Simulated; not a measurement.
**BW: properties at the relaxed cell**

One table from this session's results is given with a row withheld; the runs are named, their logs left out.

Computed with an electronic-structure code (DFT PBE, scalar-relativistic, plane waves, PAW, unless a step's input says otherwise).

2 further runs of the same task are left out: 2 set aside as unsound or not needed.

### Starting point

It takes space group I4_1/amd (No. 141, tetragonal). The conventional cell has a = 3.142 Å, b = 3.142 Å, c = 16.988 Å, α = 90.00°, β = 90.00°, γ = 90.00°. Around B (site symmetry 2mm) lie 2 B at 1.89 Å and 7 W at 2.33 to 2.50 Å. W (site symmetry 2mm) is surrounded by 7 B at 2.33 to 2.50 Å.

As a file:

```xyz
8
Lattice="-1.5712 1.5712 8.4941 1.5712 -1.5712 8.4941 1.5712 1.5712 -8.4941" Properties=species:S:1:pos:R:3 pbc="T T T"
B     0.0000    0.0000    5.8420
B     1.5712    0.0000    1.5950
B     1.5712    0.0000    6.8991
B     0.0000    0.0000   11.1462
W     0.0000    0.0000    3.3446
W     0.0000    1.5712    7.5916
W     0.0000    1.5712    0.9025
W     0.0000    0.0000   13.6436
```

It is the result of an earlier relaxation at this level (volume 10.48 Å³/atom; gap on the mesh: none (metal)).

Set-up of the first run:

input.yaml reads:

```yaml
crystal:
  lattice:
    - [-1.5553540902, 1.5553540902, 8.4082863595]
    - [1.5553540902, -1.5553540902, 8.4082863595]
    - [1.5553540902, 1.5553540902, -8.4082863595]
  atoms:
    - { symbol: B, position: [0.3438858977, 0.3438858977, 0.0] }
    - { symbol: B, position: [0.0938858977, 0.5938858977, 0.5] }
    - { symbol: B, position: [0.4061141023, 0.9061141023, 0.5] }
    - { symbol: B, position: [0.6561141023, 0.6561141023, 0.0] }
    - { symbol: W, position: [0.1968768177, 0.1968768177, 0.0] }
    - { symbol: W, position: [0.9468768177, 0.4468768177, 0.5] }
    - { symbol: W, position: [0.5531231823, 0.0531231823, 0.5] }
    - { symbol: W, position: [0.8031231823, 0.8031231823, 0.0] }
basis:
  ecutwfc: 420
kpoints:
  mp_grid: { grid: [16, 16, 16] }
hamiltonian:
  xc: pbe
scf:
  occupations: { method: gaussian, width: 0.1 }
output:
  forces: true
  stress: true
  eigenvalues: true
relax:
  adjacent_minimum: "off"
  f_tol: 0.01
  max_steps: 30
  cell: { stress_tol: 0.1, fix: [volume] }
```

Command:

```sh
$ dft run input.yaml --threads 2 --pin off --max-ram 5120MiB --backend cpu --events-out ev --progress --plain --runs-dir out
```

Among the steps run: Volume × 0.97; Volume × 1.03; Point at V/V0 = 0.94; Point at V/V0 = 1.06; Volume × 0.91; Volume × 1.10; Volume × 0.88.

One of the session's tables, all rows but one given; the rest of the session is left out.

It belongs to the step «Equation of state». 

```
volume (Å³/atom)  energy above the lowest point (meV/atom)  pressure (GPa)
           9.227                                     200.3           56.99
           9.541                                     106.3           39.22
           9.856                                      44.7           24.05
          10.170                                      10.5           11.08
          10.485                                       0.0           -0.01
          10.799                                         ?               ?
          11.114                                      36.4          -17.57
          11.533                                      94.6          -26.51
```

**Question.** Estimate the row for volume (Å³/atom) = 10.799.

Worked estimate for «energy above the lowest point (meV/atom)». A straight line through the neighbours (10.485, 0.0) and (11.114, 36.4) gives 0.0 + (36.4 − 0.0) × (10.799 − 10.485) / (11.114 − 10.485) = 18.2; a parabola fitted to 4 rows on both sides gives 9.9.

The run gave: energy above the lowest point (meV/atom): 9.6; pressure (GPa): -9.49. In «energy above the lowest point (meV/atom)» the line misses by +8.6 and the parabola by +0.3.

Wall times with 8 atoms in the input, where recorded: PBE cell relaxation, 2 min; PBE fixed-volume relaxation (7 runs), 1.7 to 3.4 min each. They ran on 2 threads (processor not recorded). This isn't a like-for-like benchmark. The program was a development build.
